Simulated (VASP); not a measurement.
Wanted: the native input for a VASP 6.6.1 run.

| Property | Result |
| --- | --- |
| Task | single point |
| Functional | PBEsol |
| Potentials or basis | VASP PAW PBE potentials, release 64 (Sn_d, Pt) |
| Cutoff | 520 eV |
| k mesh | 12 × 12 × 8 |
| Occupations | gaussian, width 0.1 eV |
| Spin | no spin polarisation |
| Dipole correction | no |
| Further INCAR settings | ALGO = Fast; EDIFF = 1e-06; NBANDS = 32 |

The structure of SnPt lies in POSCAR:

```
SnPt
1.0
    4.1239630119      0.0000000000      0.0000000000
   -2.0619815060      3.5714567326      0.0000000000
    0.0000000000      0.0000000000      5.4395365787
Sn Pt
2 2
Direct
    0.3333333333      0.6666666667      0.2500000000
    0.6666666667      0.3333333333      0.7500000000
    0.0000000000      0.0000000000      0.0000000000
    0.0000000000      0.0000000000      0.5000000000
```

The cell isn't the ideal one: relaxed again under DFT PBEsol, scalar-relativistic, plane waves, PAW.

One way to write it, as run:

INCAR

```
ALGO = Fast ; EDIFF = 1E-6
ENCUT = 520 ; GGA = PS
ISIF = 2 ; ISMEAR = 0
LASPH = T ; LCHARG = F
LREAL = F ; LWAVE = F
NBANDS = 32 ; NELM = 100
PREC = Accurate ; SIGMA = 0.1
```

KPOINTS

```
k-points
0
Gamma
  12 12 8
```

Potentials or basis: VASP PAW PBE potentials, release 64 (Sn_d, Pt).

Launch:

```sh
$ cat potpaw_PBE.64/Sn_d/POTCAR potpaw_PBE.64/Pt/POTCAR > POTCAR
$ mpirun -np 1 vasp_std > vasp.out
```

Results of the run:

| Item | Value |
| --- | --- |
| Pressure | -0.1 GPa |
| Band gap on the k mesh | none (metal or under the smearing width) |

Caveat: the PAW data sets were made with another functional, which shifts forces and pressure a little.

Wall time 2.2 min on 1 thread of AMD EPYC 9R45 (Zen 5), on a shared host, peak memory 0.31 GiB.
